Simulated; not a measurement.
Crystal: CoH.

```
Co H
1.0
     0.00000    1.84296    1.84296
     1.84296    0.00000    1.84296
     1.84296    1.84296    0.00000
Co H
1 1
Direct
  0.00000 0.00000 0.00000
  0.50000 0.50000 0.50000
```

The cell comes from a database or a generator and needn't be the stable form of this composition.

| Quantity | Value |
| --- | --- |
| Program | unnamed code |
| Task | relaxation of cell and atoms |
| Functional | r2SCAN |
| Potentials or basis | built-in PAW |
| Cutoff | 500 eV (not typed: the program's choice for these potentials) |
| k mesh | 12 × 12 × 12 |
| Occupations | fermi-dirac, width 0.05 eV |
| Spin | collinear spin, ferromagnetic start |
| Starting moments | [2.0, 0.0] μB |
| Hubbard terms | Co d U = 6 eV |

At the start: volume 6.26 Å³/atom.

Question: How do energy, volume and symmetry change on relaxing?

Answer: It ends after 9 steps and the volume is 7.79 Å³/atom (+24.4 %); space group Fm-3m (No. 225, to 0.05 Å); moment 2.00 μB per cell.

The path:
```
step  energy change (eV)  largest force (eV/Å)  volume (Å³)
   1              0.0000                0.0000        12.52
   2             -0.2647                0.0000        14.07
   3             -0.3216                0.0000        15.08
   4             -0.3267                0.0000        15.48
   5             -0.3267                0.0000        15.55
   6             -0.3332                0.0000        15.55
   7             -0.3331                0.0000        15.58
   8             -0.3332                0.0000        15.58
   9             -0.3332                0.0000        15.58
```

Final structure:
```xyz
2
Lattice="0.0000 1.9822 1.9822 1.9822 0.0000 1.9822 1.9822 1.9822 0.0000" Properties=species:S:1:pos:R:3 pbc="T T T"
Co    0.0000    0.0000    0.0000
H     1.9822    1.9822    1.9822
```

Caveat: the magnetic or orbital state may not be the lowest; the volume moved by over 15 %; the plane-wave basis is chosen anew once the cell has moved, so the energies of steps on either side of that aren't comparable; the PAW data sets come from PBE, with cores solved anew for the run's functional, which leaves a small shift of forces and pressure; the U is typed as a test and isn't derived for this compound.

The r2SCAN+U cell relaxation behind this (2 atoms in its input) took 67 s (wall time) on 2 threads of Arm Neoverse V1, with a peak memory of 0.71 GiB. Launch command: `dft run input.yaml --threads 2 --pin off --max-ram 5632MiB --backend cpu --events-out ev --progress --plain --runs-dir out`. The host was shared, so the time is rough. The program was a development build.
